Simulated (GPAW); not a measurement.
Runs of GPAW 26.7.0 on CuAu. Symmetry: P4/mmm, No. 123, tetragonal system. Conventional cell: a = 2.811 Å, b = 2.811 Å, c = 3.685 Å, α = 90.00°, β = 90.00°, γ = 90.00°. Au (site symmetry 4/mmm) is surrounded by 8 Cu at 2.71 Å and 4 Au at 2.81 Å. Cu (site symmetry 4/mmm) has 8 Au at 2.71 Å and 4 Cu at 2.81 Å as nearest neighbours. 

```tsv
level	gap on the mesh (eV)	pressure (GPa)	relaxed volume (Å³/atom)
PBEsol+D3(BJ)+ATM	none	-0.1	(b)
PBEsol+D3	none	-0.1	14.03
PBEsol+D3(BJ)	none	-0.1	13.90
PBEsol	none	0.0	14.42
PBEsol+D4	none	-0.1	(a)
```

Alike in all rows: task relaxation of cell and atoms; potentials or basis PAW data sets generated in the run's folder for this functional, pw; no spin polarisation; cell relaxed; k mesh 9 × 9 × 7; cutoff (eV) 600; smearing fermi-dirac 0.05 eV.

Problem. Estimate the missing entries.

Solution. (a) 14.15; (b) 14.06.

Caveats: with these Cu and Au data sets, volumes or pressures lay over 1.5 % or 2 GPa off other programs in two to four cells of ten; the real-space grid changes only in steps as the cell moves; pairwise dispersion overbinds metals, which lowers pressure and volume (some runs).

A k mesh can miss the band edges, and the runs leave out spin-orbit coupling on Au.

A gap of «none» marks a metal or a gap under the smearing width.

Timing: 5 timed runs behind this (inputs of 2 atoms) took 1.7 to 2.7 min of wall time each (median 2.7 min), on one thread of Arm Neoverse V1. Of these: PBEsol cell relaxation, 1.7 min; PBEsol+D3 cell relaxation, 2.4 min; PBEsol+D3(BJ) cell relaxation, 2.7 min; PBEsol+D4 cell relaxation, 2.7 min. Each time covers all that its run computed. The hosts were shared, so the times are rough.
